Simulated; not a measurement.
## Zn: the effect of functional

Zn:

```
Zn
1.0
     0.00000    2.00331    2.00331
     2.00331    0.00000    2.00331
     2.00331    2.00331    0.00000
Zn
1
Cartesian
  0.0000 0.0000 0.0000
```

This isn't the form of Zn at room conditions, which is hcp.

The cell isn't the ideal one: volume scaled by 1.06.

Alike in all runs:

```yaml
Program: an electronic-structure code
Task: single point
Potentials_or_basis: all-electron LAPW, scalar-relativistic
Basis_error_allowed: 0.001 eV/atom
k_mesh: 12 × 12 × 12
Occupations: fermi-dirac, width 0.05 eV
Spin: no spin polarisation
```

```csv
functional,cutoff,pressure (GPa)
LDA,229 eV (chosen from the basis error),?
PBEsol,229 eV (chosen from the basis error),-8.0
r2SCAN,228 eV (chosen from the basis error),-7.6
```

Question: What does the run with functional LDA give?

Answer: Pressure -10.9 GPa.

Wall time of the runs: PBEsol single point, 4.3 s; LDA single point, 4.6 s; r2SCAN single point, 5.9 s. They ran on one thread of Arm Neoverse V1. Each time covers all that its run computed. The hosts were shared with other jobs. The program was a development build.
